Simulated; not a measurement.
# WO2: field gradients as cell or settings change, part 2 of 4

Aim: follow the field gradients at the nuclei of WO2 through further changes. The cell is a measured structure from the Crystallography Open Database (COD). Planned: denser k-mesh and wider smearing, since the run found no gap; ions relaxed at fixed cell; functional r2SCAN at the relaxed positions; a check of algorithm with kind with precision with symmetry.

DFT, PBE, plane-wave PAW, default files, scalar-relativistic, frozen cores, as far as a step names no other. The steps go on from the part before.

### Step 3. Ions relaxed at fixed cell

Input file input.yaml:

```yaml
crystal:
  lattice:
    - [5.5769, 0.0, 0.0]
    - [0.0, 4.8986, 0.0]
    - [-2.8900489352, 0.0, 4.8716572655]
  atoms:
    - { symbol: W, position: [0.2309, 0.9912, 0.0147], spin: 2.0 }
    - { symbol: W, position: [0.7691, 0.4912, 0.4853], spin: 2.0 }
    - { symbol: W, position: [0.7691, 0.0088, 0.9853], spin: 2.0 }
    - { symbol: W, position: [0.2309, 0.5088, 0.5147], spin: 2.0 }
    - { symbol: O, position: [0.1138, 0.2212, 0.2345] }
    - { symbol: O, position: [0.8862, 0.7212, 0.2655] }
    - { symbol: O, position: [0.8862, 0.7788, 0.7655] }
    - { symbol: O, position: [0.1138, 0.2788, 0.7345] }
    - { symbol: O, position: [0.3901, 0.6981, 0.2985] }
    - { symbol: O, position: [0.6099, 0.1981, 0.2015] }
    - { symbol: O, position: [0.6099, 0.3019, 0.7015] }
    - { symbol: O, position: [0.3901, 0.8019, 0.7985] }
magnetization:
  spin_polarized: true
kpoints:
  mp_grid: { grid: [8, 8, 8] }
scf:
  occupations: { method: fermi_dirac, width: 0.05 }
hamiltonian:
  xc: pbe
  pseudopotentials: { kind: paw, frozen_core: stored }
output:
  forces: true
  stress: true
  populations: true
  efg: { quadrupole_moments_barn: { O: -0.02558 } }
relax:
  f_tol: 0.02
  max_steps: 60
```

On the command line:

```
$ dft run input.yaml --threads 4 --pin off --max-ram 8192MiB --backend cpu --events-out ev --progress --plain --runs-dir out
```

Output:

```text
Warning: output.stress: scf.convergence.dr2_threshold = 1e-7 eV (the SCF's general default) is looser than the 1.2e-9 eV advised for a printed stress (1e-10 eV for each atom of the cell: 12). What an SCF threshold leaves in a stress goes as its square root, and in the free energy as the threshold itself, and one threshold admits the most on a small cell: of the crystals measured, under no hybrid functional and no lock of the moments, on runs that ended without the residual-converged pass, on stresses that held no estimate of that error, the worst erred by over 100 MPa in a component at 1e-7 eV an atom and by under 5 at 1e-10. Every solve of this run answers to scf.convergence.dr2_threshold, and the tensor of one is reported: a single SCF on the reported geometry and on this run's grids (its basis.xc_grid and basis.ecutrho_ratio typed), with scf.convergence.dr2_threshold at 1.2e-9 eV or tighter, prints it and tightens no other solve. Else set scf.convergence.dr2_threshold to 1.2e-9 eV or tighter. The threshold is an SCF's pass mark: one that does not reach it within its budget of iterations ends unconverged, or closes short of it on a stop that the run arms, and scf.convergence.dr2_threshold's page says what that costs each kind of run
Warning: RAYON_NUM_THREADS=4 ignored (pool sized by the plan → 4); use --threads N
W: output.efg is read without spin–orbit coupling, which moves field gradients at and beside such atoms by some per cent and up to a factor of two; PAW files take it under magnetization.noncollinear and magnetization.spin_orbit
Engine: dft, x86_64-unknown-linux-gnu
Pseudopotentials: kind: paw
Pseudopotential: W, paw, valence charge 14, recommended cutoff 420 eV (normal), W.paw
Pseudopotential: O, paw, valence charge 6, recommended cutoff 420 eV (normal), O.paw
Functional definition: PBE
  parameter kappa = 0.804
  parameter beta = 0.06672455060314922
  exchange = pbe_x(kappa = kappa, mu = beta*pi^2/3)
  correlation = pbe_c(beta = beta)
Crystal: 12 atoms, lattice volume = 133.089 Å³
Basis set: ecut = 420 eV, 2615 PW (Γ), exchange–correlation on 80×72×80 points (8 copies of the dense FFT grid, shifted against one another)
Bands: 68, of which v1, the nominal top of the filled ones, is band 52 counted from 1 (51 counted from 0)
Symmetry: 4 space group operations
Space group: P21/c (ITA 14), of the structure as read, at distance tolerance 5.1e-5 Å
Magnetic group: BNS 14.75 (UNI 82), of the structure as read, at distance tolerance 5.1e-5 Å
k-points: 170 of 512
Non-local potential: W, projectors of the file, l = 0: 3, l = 1: 2, l = 2: 2, l = 3: 1
Non-local potential: O, projectors of the file, l = 0: 2, l = 1: 2, l = 2: 1
PAW form: soft (Blöchl's): semilocal exchange-correlation on the pseudo side does not see the compensation charge
PAW one-centre angular grid: W, 590 points (default); XC on 64 Gauss nodes
PAW one-centre angular grid: O, 110 points (default); XC on 64 Gauss nodes
Initial density: superposition of atomic densities (chi_scale 0.1, normalization cell, long waves kept (reshape's long-wave potential 0.00 eV rms))
Starting moments: Σ|m| = 8 μB on 4 of 12 sites
Initial wavefunctions: pseudopotential atomic-orbital guess
Functional: x = pbe(κ = 0.804, μ = 0.2195149727645171), c = pbe(β = 0.06672455060314922)
SCF iter   1: F=—  HF=-46082.652625 eV  |F-HF|=—  |Δ(HF+E_count)|=         —  Δρ=6.61e-2 (↑6.61e-2 ↓6.48e-2)  dr2=1.80e1  dr2_m=1.03e0  M=3.269 μB ∫|m|=3.982 μB  β_m=0.30  ethr=3.10e-3  ⟨swp⟩=6.0  Hψ=88505  notcnv=0  defer=50
Mixer restart at iter 1: flushing history
preconditioner: auto → Kerker (q_TF=auto, 2.618 Å⁻¹)  [metal: Δε(μ)=0.005 eV  Ē_g=13.108 eV  σ=0.050 eV  W_gap=0.03  n_scr=44 (ndim 8)  ℏωp=27.3 eV  f_vac=0.000  D(μ)=5.14/eV (n_scr^D=46)]
spin=Collinear: Kerker preconditioning applied to the charge; magnetization (m = ρ↑ − ρ↓) channel mixes plain (no charge-response kernel on spin).
SCF iter   2: F=—  HF=-46080.251568 eV  |F-HF|=—  |Δ(HF+E_count)|=    2.40e0  Δρ=4.15e-2 (↑4.15e-2 ↓3.85e-2)  dr2=5.44e0  dr2_m=6.80e-1  M=2.551 μB ∫|m|=3.349 μB  β_m=0.48  ethr=3.10e-3  ⟨swp⟩=2.0  Hψ=39754  notcnv=0  defer=2003
SCF iter   3: F=—  HF=-46080.674784 eV  |F-HF|=—  |Δ(HF+E_count)|=   4.23e-1  Δρ=1.95e-2 (↑1.95e-2 ↓1.95e-2)  dr2=5.78e-1  dr2_m=2.53e-1  M=1.182 μB ∫|m|=2.015 μB  β_m=0.74  ethr=3.10e-3  ⟨swp⟩=2.3  Hψ=39779  notcnv=0  defer=2040
SCF iter   4: F=—  HF=-46081.816228 eV  |F-HF|=—  |Δ(HF+E_count)|=    1.14e0  Δρ=5.14e-3 (↑4.86e-3 ↓5.14e-3)  dr2=4.62e-2  dr2_m=2.48e-2  M=0.177 μB ∫|m|=0.526 μB  β_m=0.87  ethr=5.56e-4  ⟨swp⟩=2.2  Hψ=39197  notcnv=0  defer=2071
SCF iter   5: F=—  HF=-46081.871408 eV  |F-HF|=—  |Δ(HF+E_count)|=         —  Δρ=2.02e-3 (↑2.02e-3 ↓1.98e-3)  dr2=7.35e-3  dr2_m=4.04e-3  M=0.018 μB ∫|m|=0.109 μB  β_m=0.87  ethr=4.44e-5  ⟨swp⟩=2.0  Hψ=39054  notcnv=0  defer=2621
Mixer restart at iter 5: flushing history
SCF iter   6: F=—  HF=-46081.873957 eV  |F-HF|=—  |Δ(HF+E_count)|=   2.55e-3  Δρ=9.41e-4 (↑7.46e-4 ↓9.41e-4)  dr2=2.72e-3  dr2_m=5.77e-4  M=0.006 μB ∫|m|=0.047 μB  β_m=0.93  ethr=7.06e-6  ⟨swp⟩=2.0  Hψ=35628  notcnv=0  defer=2622
SCF iter   7: F=—  HF=-46081.875298 eV  |F-HF|=—  |Δ(HF+E_count)|=   1.34e-3  Δρ=3.56e-4 (↑3.56e-4 ↓3.19e-4)  dr2=7.46e-4  dr2_m=2.86e-6  M=-0.001 μB ∫|m|=0.003 μB  β_m=0.90  ethr=2.62e-6  ⟨swp⟩=2.1  Hψ=33201  notcnv=0  defer=2622
SCF iter   8: F=—  HF=-46081.875373 eV  |F-HF|=—  |Δ(HF+E_count)|=   7.43e-5  Δρ=1.86e-4 (↑1.86e-4 ↓1.52e-4)  dr2=1.42e-4  dr2_m=6.52e-6  M=-0.001 μB ∫|m|=0.004 μB  β_m=0.95  ethr=7.17e-7  ⟨swp⟩=2.0  Hψ=34880  notcnv=0  defer=2622
SCF iter   9: F=—  HF=-46081.875421 eV  |F-HF|=—  |Δ(HF+E_count)|=   4.87e-5  Δρ=1.02e-4 (↑1.02e-4 ↓6.88e-5)  dr2=3.26e-5  dr2_m=1.22e-6  M=-0.000 μB ∫|m|=0.002 μB  β_m=0.85  ethr=1.37e-7  ⟨swp⟩=2.0  Hψ=34851  notcnv=0  defer=2622
SCF iter  10: F=—  HF=-46081.875421 eV  |F-HF|=—  |Δ(HF+E_count)|=  2.55e-10  Δρ=2.95e-5 (↑2.04e-5 ↓2.95e-5)  dr2=1.72e-6  dr2_m=4.34e-7  M=0.000 μB ∫|m|=0.001 μB  β_m=0.92  ethr=3.14e-8  ⟨swp⟩=2.0  Hψ=33491  notcnv=0  defer=2622
SCF iter  11: F=—  HF=-46081.875422 eV  |F-HF|=—  |Δ(HF+E_count)|=   1.07e-6  Δρ=5.79e-6 (↑4.76e-6 ↓5.79e-6)  dr2=1.63e-7  dr2_m=1.14e-8  M=0.000 μB ∫|m|=0.000 μB  β_m=0.96  ethr=1.66e-9  ⟨swp⟩=2.0  Hψ=35225  notcnv=0  defer=2622
SCF iter  12: F=-46081.875423 eV  HF=-46081.875423 eV  |F-HF|=9.64e-9  |Δ(HF+E_count)|=   9.90e-8  Δρ=1.47e-6 (↑1.42e-6 ↓1.47e-6)  dr2=2.43e-8  dr2_m=6.53e-11  M=-0.000 μB ∫|m|=0.000 μB  ethr=1.57e-10  ⟨swp⟩=1.0  Hψ=57046  notcnv=0
WARN: the starting moments were not kept: the SCF closed with an absolute magnetisation of 2.0e-5 μB, where they sum to 8 μB in size (4 sites). That is at most 0.1 of that sum. Measured as dr2_m measures the in/out step, that magnetisation stands 3.1e-11 eV from none, at or under the dr2_threshold of 1.0e-5 eV: it is no larger than a step whose dr2_m would equal this threshold. The system may hold no moment; this SCF shows only that its start led to no more than that. To try another start: raise the starting moments (crystal.atoms[].spin, magnetization.per_species, magnetization.initial_magnetization, or on a non-collinear deck that types none of these the spinor_matrix: blocks that start its atoms; where the total moment is fixed, keep their sum and leave initial_magnetization as it is; typed ones take the place of any that the run laid by itself, positive ones on a crystal's lanthanoids without a Hubbard term where scf.initial_density.shell_occupations: [] is typed) or, if the notice of its spin-set hold's release reads "site moments contracting" or "site moments show no strong build", lengthen the hold (scf.mixing.spin_hold: { on: { confirm: 4 } }). Each may lead to a state that holds a moment. A second SCF, from the converged charge density, with the starting moments and any scf.initial_density.shell_occupations laid on it anew, would have followed, and was not run: the deck does not ask for one (magnetization.retry_lost_moments is false, the default). To let it run, set magnetization.retry_lost_moments: true and run the deck again, where that key's refused combinations let it; where memory then withholds it, that run's warning says so.
SCF 1 converged in 12 iterations: F = -46081.875423 eV  dr2 = 2.43e-8
relax step   1: F+E_penalty+E_count = -46081.87542259 eV  Δ(F+E_penalty+E_count) = +0.000e0 eV  max|allowed force component| = 2.504e-1 eV/Å  Δτ_max = 0.0000 Å  (12 SCF iters, dr2 threshold 1.00e-5 eV, accepted)
[... 15 lines left out ...]
relax step   2: F+E_penalty+E_count = -46081.88191795 eV  Δ(F+E_penalty+E_count) = -6.495e-3 eV  max|allowed force component| = 7.326e-2 eV/Å  Δτ_max = 0.0083 Å  (6 SCF iters, dr2 threshold 3.92e-6 eV, accepted)
[... 10 lines left out ...]
relax step   3: F+E_penalty+E_count = -46081.88285684 eV  Δ(F+E_penalty+E_count) = -9.389e-4 eV  max|allowed force component| = 2.574e-2 eV/Å  Δτ_max = 0.0039 Å  (6 SCF iters, accepted)
[... 10 lines left out ...]
relax step   4: F+E_penalty+E_count = -46081.88308458 eV  Δ(F+E_penalty+E_count) = -2.277e-4 eV  max|allowed force component| = 3.368e-3 eV/Å  Δτ_max = 0.0027 Å  (6 SCF iters, accepted)
NSCF: frozen V_eff on 170 k-points
the band table was solved once a step of the walk had ended and its energy, with any forces and stress, was formed, with the checks that follow a solve (111624 applications of the Hamiltonian). They found nothing against the state; the energy, forces and stress were not computed again (output.eigenvalues in the input reference)
SCF converged after 6 iterations
Magnetization: 0.0000 μB (52.0000 up, 52.0000 down)
Absolute magnetization: 0.0000 μB (∫|ρ↑−ρ↓|, with the PAW one-centre terms)
Spin contamination: 0.0000 ħ² per cell (⟨S²⟩ above its minimum at these occupations)
Per-site moments (μB) at R_I (Å): [(1.0244551091251893e-8, 0.8091319293136207), (1.0244551131876198e-8, 0.8091319293136209), (1.024455110111409e-8, 0.8091319293136205), (1.0244551142911835e-8, 0.8091319293136208), (-3.0036054137749364e-8, 0.8091319293136208), (-3.003605403630066e-8, 0.8091319293136205), (-3.0036054163121574e-8, 0.8091319293136209), (-3.0036054088248064e-8, 0.8091319293136207), (6.273254954786417e-8, 0.824602662381961), (6.273254948608651e-8, 0.8246026623819613), (6.273254956465273e-8, 0.8246026623819611), (6.273254951126679e-8, 0.824602662381961)]
Free energy (F): -46081.883085 eV
Harris-Foulkes:  -46081.883085 eV  (|F-HF|=3.77e-9)
Internal energy: -46081.869526 eV  (E = F + TS)
E sigma→0 (E₀):  -46081.876305 eV
Entropy (-TS):   -0.013558 eV (-1.130 meV/atom)
Fermi energy:    14.426243 eV
--- Per-component energies (eV) ---
  E_band       = -678.129189
  E_kinetic    = 3209.622301
  E_local      = -6266.320107  (includes V_loc(G=0)·N_el)
  E_nonlocal   = 384.539303
  E_hartree    = 2242.431367
  E_xc         = -1654.693518
  E_vxc        = -1704.030367  (∫ρ·V_xc dr)
  E_paw        = -35515.799101  (= ΣΔE_a)
  E_vpaw       = -786.824994  (= ΣTr[D̂ρ^β])
  E_aug_tail   = 0.019575  (compensation charges beyond the density's cutoff)
  E_ewald      = -8481.669346
  E_smearing   = -0.013558  (= −TS)
  E_closure    = 0.000000  (closes the sum)
  Σ components = -46081.883085   (vs F -46081.883085, Δ=0.00e0)
--- Forces (eV/Å), atoms counted from 1 ---
  atom   1  W      0.00086186    -0.00273398    -0.00242301
  atom   2  W     -0.00086186    -0.00273398     0.00242301
  atom   3  W     -0.00086186     0.00273398     0.00242301
  atom   4  W      0.00086186     0.00273398    -0.00242301
  atom   5  O      0.00074523     0.00013729     0.00336800
  atom   6  O     -0.00074523     0.00013729    -0.00336800
  atom   7  O     -0.00074523    -0.00013729    -0.00336800
  atom   8  O      0.00074523    -0.00013729     0.00336800
  atom   9  O     -0.00021910    -0.00335926     0.00038907
  atom  10  O      0.00021910    -0.00335926    -0.00038907
  atom  11  O      0.00021910     0.00335926    -0.00038907
  atom  12  O     -0.00021910     0.00335926     0.00038907
  max |Σ_I F_I| component: 1.73e-18 eV/Å
--- Stress (GPa, compression-positive) ---
        5.177139      -0.000000       0.025840
       -0.000000       6.821921      -0.000000
        0.025839      -0.000000       6.793923
  P = ⅓ Tr σ = 6.2643 GPa (62.643 kbar)
--- PAW observables at the nuclei: V_zz in 10²¹ V/m², potentials from the cell's mean, atoms counted from 1 ---
  atom   1  W  V_zz =    +6.279927   η = 0.6978   by run symmetry: allowed
            electrostatic potential = -14808.746999 V   contact ρ = 8822001.625262 e/Å³   contact ρ_s (e/Å³): all electrons +0.000004, valence +0.000002
  atom   2  W  V_zz =    +6.279927   η = 0.6978   by run symmetry: allowed
            electrostatic potential = -14808.746999 V   contact ρ = 8822001.625262 e/Å³   contact ρ_s (e/Å³): all electrons +0.000004, valence +0.000002
  atom   3  W  V_zz =    +6.279927   η = 0.6978   by run symmetry: allowed
            electrostatic potential = -14808.746999 V   contact ρ = 8822001.625262 e/Å³   contact ρ_s (e/Å³): all electrons +0.000004, valence +0.000002
  atom   4  W  V_zz =    +6.279927   η = 0.6978   by run symmetry: allowed
            electrostatic potential = -14808.746999 V   contact ρ = 8822001.625262 e/Å³   contact ρ_s (e/Å³): all electrons +0.000004, valence +0.000002
  atom   5  O  V_zz =    +3.455108   η = 0.5838   by run symmetry: allowed   C_q = -2.1371 MHz
            electrostatic potential = -629.749557 V   contact ρ = 2156.563974 e/Å³   contact ρ_s (e/Å³): all electrons -0.000000, valence -0.000000
  atom   6  O  V_zz =    +3.455108   η = 0.5838   by run symmetry: allowed   C_q = -2.1371 MHz
            electrostatic potential = -629.749557 V   contact ρ = 2156.563974 e/Å³   contact ρ_s (e/Å³): all electrons -0.000000, valence -0.000000
  atom   7  O  V_zz =    +3.455108   η = 0.5838   by run symmetry: allowed   C_q = -2.1371 MHz
            electrostatic potential = -629.749557 V   contact ρ = 2156.563974 e/Å³   contact ρ_s (e/Å³): all electrons -0.000000, valence -0.000000
  atom   8  O  V_zz =    +3.455108   η = 0.5838   by run symmetry: allowed   C_q = -2.1371 MHz
            electrostatic potential = -629.749557 V   contact ρ = 2156.563974 e/Å³   contact ρ_s (e/Å³): all electrons -0.000000, valence -0.000000
  atom   9  O  V_zz =    -2.929608   η = 0.7163   by run symmetry: allowed   C_q = +1.8120 MHz
            electrostatic potential = -630.092797 V   contact ρ = 2156.326852 e/Å³   contact ρ_s (e/Å³): all electrons +0.000000, valence +0.000000
  atom  10  O  V_zz =    -2.929608   η = 0.7163   by run symmetry: allowed   C_q = +1.8120 MHz
            electrostatic potential = -630.092797 V   contact ρ = 2156.326852 e/Å³   contact ρ_s (e/Å³): all electrons +0.000000, valence +0.000000
  atom  11  O  V_zz =    -2.929608   η = 0.7163   by run symmetry: allowed   C_q = +1.8120 MHz
            electrostatic potential = -630.092797 V   contact ρ = 2156.326852 e/Å³   contact ρ_s (e/Å³): all electrons +0.000000, valence +0.000000
  atom  12  O  V_zz =    -2.929608   η = 0.7163   by run symmetry: allowed   C_q = +1.8120 MHz
            electrostatic potential = -630.092797 V   contact ρ = 2156.326852 e/Å³   contact ρ_s (e/Å³): all electrons +0.000000, valence +0.000000
--- Band table (eV; the first three rows and the last of 340) ---
  k-point 0 ↑: bands = ["-60.9368", "-60.9330", "-60.8357", "-60.8355", "-25.7442", "-25.7402", "-25.4382", "-25.4360", "-25.2893", "-25.2873", "-25.2664", "-25.2614", "-25.1020", "-25.1008", "-24.5274", "-24.5041", "-6.9569", "-6.0097", "-5.9891", "-5.9331", "-4.9088", "-4.8965", "-4.8136", "-4.7240", "4.8567", "5.3157", "5.7092", "5.7478", "5.8339", "5.8398", "6.0053", "8.0517", "8.1321", "8.2911", "8.4773", "8.7494", "8.8614", "9.1310", "9.1502", "9.1594", "9.2492", "9.9526", "10.2058", "10.4675", "10.6208", "10.6319", "10.8648", "11.4758", "12.1850", "12.5165", "13.2259", "13.2426", "14.0690", "15.7260", "15.8507", "15.9484", "15.9990", "17.8105", "17.9544", "17.9575", "18.0454", "18.0775", "18.3761", "18.4539", "20.0874", "20.1427", "21.7380", "21.8061"]
[... 3 lines left out ...]
--- Relaxed structure (4 steps of the walk, 4 accepted, 0 SCFs on fresh bases) ---
  F+E_penalty+E_count = -46081.88308458 eV   max|allowed force component| = 3.368e-3 eV/Å
  atoms:
    - { symbol: W, position: [0.23041663229691778, 0.993354195681477, 0.01441747129402453] }
    - { symbol: W, position: [0.7695833677030826, 0.49335419568147704, 0.4855825287059755] }
    - { symbol: W, position: [0.7695833677030823, 0.006645804318523031, 0.9855825287059755] }
    - { symbol: W, position: [0.23041663229691778, 0.5066458043185231, 0.5144174712940246] }
    - { symbol: O, position: [0.11348034624873944, 0.21999188695557365, 0.23508901367359802] }
    - { symbol: O, position: [0.8865196537512605, 0.7199918869555737, 0.26491098632640203] }
    - { symbol: O, position: [0.8865196537512607, 0.7800081130444265, 0.7649109863264021] }
    - { symbol: O, position: [0.11348034624873937, 0.2800081130444264, 0.7350890136735981] }
    - { symbol: O, position: [0.3906272387710604, 0.6983194247723639, 0.29748739270471386] }
    - { symbol: O, position: [0.6093727612289397, 0.19831942477236372, 0.20251260729528617] }
    - { symbol: O, position: [0.6093727612289397, 0.3016805752276363, 0.7025126072952863] }
    - { symbol: O, position: [0.39062723877106054, 0.8016805752276362, 0.7974873927047139] }
--- Löwdin populations: 12 sites ---
  site symbol       q [e]    m [muB]
     0      W     12.6215     0.0000
     1      W     12.6215     0.0000
     2      W     12.6215     0.0000
     3      W     12.6215     0.0000
     4      O      6.5884    -0.0000
     5      O      6.5884    -0.0000
     6      O      6.5884    -0.0000
     7      O      6.5884    -0.0000
     8      O      6.6811     0.0000
     9      O      6.6811     0.0000
    10      O      6.6811     0.0000
    11      O      6.6811     0.0000
  spilling = 0.004191 (of n_electrons = 104.000000)
```

Wall time 1.7 min (4 threads of Intel Xeon 6975P-C (Granite Rapids), shared host); peak memory 2.6 GiB.

Relaxation path:

```tsv
step	energy change (eV)	largest force component (eV/Å)
1	0.0000	0.250
2	-0.0065	0.073
3	-0.0074	0.026
4	-0.0077	0.003
```

Largest displacement: 0.011 Å (atom 3 and its like, W); mean 0.009 Å.

State: no gap over 0.1 eV on the mesh, largest force 0.004 eV/Å, pressure 6.3 GPa.

What changed since step 1 (V_zz in 10²¹ V/m²):

```tsv
site	atoms	V_zz, step 1	V_zz, step 3	η, step 1	η, step 3
W	1, 2, 3, …	5.99	6.28	0.77	0.70
O5	5, 6, 7, …	3.50	3.46	0.60	0.58
O9	9, 10, 11, …	-2.87	-2.93	0.71	0.72
```

Site by site (atoms counted from 1):

| site | atoms | first shell | V_zz (10²¹ V/m²) | η | C_Q (MHz) |
| --- | --- | --- | --- | --- | --- |
| W | 1, 2, 3, 4 | 6 O at 1.96–2.08 Å | 6.28 | 0.70 | – |
| O5 | 5, 6, 7, 8 | 3 W at 1.96–2.01 Å; also 1 W at 3.20 Å | 3.46 | 0.58 | -2.14 (¹⁷O) |
| O9 | 9, 10, 11, 12 | 3 W at 2.00–2.08 Å; also 1 W at 3.34 Å | -2.93 | 0.72 | 1.81 (¹⁷O) |

Direction of the V_zz axis (Cartesian unit vector):

```tsv
site	atom	x	y	z
W	1	-0.14	0.70	0.70
O5	5	-0.04	0.70	0.71
O9	9	0.06	0.69	0.72
```

The sizes of the gradients above 0.15 moved by 1.9 % in the median, 5 % at the site that moves most (small gradients counted from 0.15; W, 5.99 to 6.28). With rigid cores the core electrons don't respond to the crystal's field.

(Continued in part 3 of 4.)
